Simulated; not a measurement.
## Epitaxial strain in ZrGeS: moduli and critical thickness

The calculation used an electronic-structure code, DFT r2SCAN, scalar-relativistic, plane waves, PAW. Settings: 500 eV cutoff, 10×10×6 k-mesh, Gaussian smearing of 0.10 eV, no spin polarisation.

Starting point, cell and atoms relaxed:

```
CELL_PARAMETERS angstrom
3.63738 0.00000 0.00000
0.00000 3.63738 0.00000
0.00000 0.00000 8.07832
ATOMIC_POSITIONS crystal
Zr 0.00000 0.50000 0.27458
Zr 0.50000 0.00000 0.72542
Ge 0.00000 0.00000 0.00000
Ge 0.50000 0.50000 0.00000
S 0.00000 0.50000 0.62141
S 0.50000 0.00000 0.37859
```

The a-b plane is strained alike in both directions, as on a substrate, while c and the atoms relax within the symmetry that the strain leaves. Stress is positive in compression; energies are free energies at the smearing used, per atom. In a metal the modulus and the response of c depend on the k mesh and the smearing, and in simple metals such as Al they can be off by tens of per cent.

| strain (%) | c (Å) | σ in plane (GPa) | ΔE (meV/atom) |
| --- | --- | --- | --- |
| -3.0 | 8.2686 | 8.84 | 28.59 |
| -2.0 | 8.1932 | 5.76 | 12.47 |
| -1.0 | 8.1318 | 2.79 | 3.05 |
| +0.0 | 8.0783 | 0.00 | 0.00 |
| +1.0 | 8.0306 | -2.59 | 2.93 |
| +2.0 | 7.9865 | -4.95 | 11.41 |
| +3.0 | 7.9461 | -7.09 | 24.98 |

Q: Get the biaxial modulus twice, from the stresses and from the energies of the innermost pair.

A: From stress: M = −Δσ/Δε = (2.79 − (-2.59)) / 0.020 = 269 GPa. Two in-plane directions each store σε/2, so the energy density is Mε²: M = (mean ΔE)/(V ε²) = 2.99 meV / (17.813 Å³ × 0.010²) × 0.16022 GPa Å³/meV = 269 GPa. The two agree.

Q: How well does Mε², with M from the stresses, predict the outermost points?

A: 26.9 meV predicted against 28.6 computed at -3.0 %; 26.9 meV predicted against 25.0 computed at +3.0 %. Compression costs more than stretching, the usual sign of bonds that stiffen as they shorten.

Q: How does c respond, and up to what thickness can a film with 1 % or 2 % misfit stay coherent on a thick substrate?

A: c answers with ε_c = −0.63 ε. In an isotropic solid that ratio is 2ν/(1 − ν), so ν = r/(2 + r) = 0.24. A film of thickness h stores Mε²h per area, 26.9 mJ/m² per nm at 1 %. The Matthews–Blakeslee balance for pure edge misfit dislocations, h = b/(8πf(1 + ν)) × (ln(h/b) + 1), with b taken as the in-plane vector a = 3.64 Å, solved by iteration, gives 4.0 nm at f = 1 % and 1.4 nm at 2 %. This is an isotropic estimate in which the moduli cancel; the real Burgers vector, glide system, anisotropy and slow kinetics can shift it by a factor of a few, mostly upward.

Wall time of the runs with 6 atoms in the input, where recorded: r2SCAN single point, 57 s; r2SCAN cell relaxation (6 runs), 3.6 to 6.2 min each. They ran on one thread of Arm Neoverse V1. Launch command: `dft run input.yaml --threads 1 --pin off --max-ram 2560MiB --backend cpu --events-out ev --progress --plain --runs-dir out`. This isn't a like-for-like benchmark. The hosts were shared, and the program was a development build.
